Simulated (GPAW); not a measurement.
Runs of GPAW 26.7.0 on CdSe (Cadmoselite). Symmetry: P6_3mc, No. 186, hexagonal system. Conventional cell: a = 4.300 Å, b = 4.300 Å, c = 7.020 Å, α = 90.00°, β = 90.00°, γ = 120.00°. Cd (site symmetry 3m) is surrounded by 4 Se at 2.61 to 2.70 Å. Se (site symmetry 3m) has 4 Cd at 2.61 to 2.70 Å as nearest neighbours. 

```csv
task,level,potentials or basis,cell,k mesh,cutoff (eV),maxiter,band path,band points,optimizer,fmax,gap on the mesh (eV),pressure (GPa),relaxed volume (Å³/atom),largest force (eV/Å)
band structure,PBEsol,"PAW data sets generated in the run's folder for this functional, pw",as given,6 × 6 × 3,600,150,"GMKGALHA,LM,KH",80,-,-,0.57,0.0,-,(a)
relaxation of cell and atoms,PBEsol,"PAW data sets generated in the run's folder for this functional, pw",relaxed,5 × 5 × 3,600,150,-,-,BFGS,0.02 eV/Å,0.54,0.1,28.01,0.01
relaxation of cell and atoms,PBEsol+D3,"PAW data sets generated in the run's folder for this functional, pw",relaxed,5 × 5 × 3,600,150,-,-,BFGS,0.02 eV/Å,0.62,0.0,(b),-
relaxation of cell and atoms,PBEsol+D3(BJ),"PAW data sets generated in the run's folder for this functional, pw",relaxed,5 × 5 × 3,600,150,-,-,BFGS,0.02 eV/Å,0.61,0.0,27.16,0.02
single point,PBE,"GPAW PAW data sets (gpaw-data 1.2.1), pw",as given,6 × 6 × 3,450,120,-,-,-,-,0.70,2.0,-,0.28
single point,PBEsol,"PAW data sets generated in the run's folder for this functional, pw","atoms moved at random, drawn with an rms of 0.05 Å",7 × 7 × 4,600,150,-,-,-,-,0.54,0.0,-,0.49
relaxation of cell and atoms,PBEsol+D4,"PAW data sets generated in the run's folder for this functional, pw",relaxed,5 × 5 × 3,600,150,-,-,BFGS,0.02 eV/Å,0.59,0.0,27.48,0.02
relaxation of cell and atoms,PBEsol+D3(BJ)+ATM,"PAW data sets generated in the run's folder for this functional, pw",relaxed,5 × 5 × 3,600,150,-,-,BFGS,0.02 eV/Å,0.60,0.0,27.27,0.02
```

Alike in all rows: no spin polarisation; smearing fermi-dirac 0.05 eV.

Question: Estimate the missing entries.

Answer: (a) 0.27; (b) 27.12.

Caveats: the real-space grid changes only in steps as the cell moves (some runs); the cutoff is short for stress and forces, so pressures can be off by a GPa or more (some runs).

A k mesh can miss the band edges, and the runs leave out spin-orbit coupling on Cd, Se.

Time and hardware: 8 timed runs behind this (inputs of 4 atoms) needed 16 s to 4.2 min of wall time each (median 1.8 min), on one thread of Intel Xeon 6975P-C (Granite Rapids) or Intel Xeon at 2.5 GHz (Skylake/Cascade Lake). Of these: PBE single point, 16 s; PBEsol single point, 92 s; PBEsol+D3 cell relaxation, 93 s; PBEsol+D4 cell relaxation, 1.9 min; PBEsol cell relaxation, 2.1 min; PBEsol band structure, 4.2 min. This isn't a like-for-like benchmark. The hosts were shared with other jobs.
